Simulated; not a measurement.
Crystal: TiNi.

```
CELL_PARAMETERS angstrom
2.98807 0.00000 0.00000
0.00000 2.98807 0.00000
0.00000 0.00000 2.98807
ATOMIC_POSITIONS crystal
Ni 0.00000 0.00000 0.00000
Ti 0.50000 0.50000 0.50000
```

The cell comes from a database or a generator and needn't be the stable form of this composition.

- Program: an electronic-structure code
- Task: relaxation of cell and atoms
- Functional: RPBE
- Potentials or basis: built-in PAW
- Cutoff: 420 eV (not typed: the program's choice for these potentials)
- k mesh: 9 × 9 × 9
- Occupations: fermi-dirac, width 0.05 eV
- Spin: collinear spin, ferromagnetic start
- Starting moments: [1.0, 1.0] μB

At the start: volume 13.34 Å³/atom.

Problem. Where does the relaxation end?

Solution. It ends after 4 steps and the volume is 14.01 Å³/atom (+5.1 %); space group Pm-3m (No. 221, to 0.05 Å); moment 0.00 μB per cell.

Step by step:
```tsv
step	energy change (eV)	largest force (eV/Å)	volume (Å³)
1	0.0000	0.0000	26.68
2	-0.0323	0.0000	27.96
3	-0.0323	0.0000	28.03
4	-0.0326	0.0000	28.03
```

Final structure:
```cif
data_structure
_symmetry_space_group_name_H-M 'P 1'
_symmetry_Int_Tables_number 1
_cell_length_a 3.0376
_cell_length_b 3.0376
_cell_length_c 3.0376
_cell_angle_alpha 90.000
_cell_angle_beta 90.000
_cell_angle_gamma 90.000
_cell_volume 28.03
loop_
_atom_site_label
_atom_site_type_symbol
_atom_site_fract_x
_atom_site_fract_y
_atom_site_fract_z
_atom_site_occupancy
Ni1 Ni 0.00000 0.00000 0.00000 1
Ti1 Ti 0.50000 0.50000 0.50000 1
```

Caveat: the plane-wave basis is chosen anew once the cell has moved, so the energies of steps on either side of that aren't comparable; the PAW data sets come from PBE, with cores solved anew for the run's functional, which leaves a small shift of forces and pressure; the starting moments weren't kept.

Run time: the RPBE cell relaxation behind this (2 atoms in its input) took 7.7 s (wall time) on 2 threads of Intel Xeon Platinum 8488C (Sapphire Rapids), with a peak memory of 0.41 GiB. Launch command: `dft run input.yaml --threads 2 --pin off --max-ram 5632MiB --backend cpu --events-out ev --progress --plain --runs-dir out`. The host was shared, and the program was a development build.
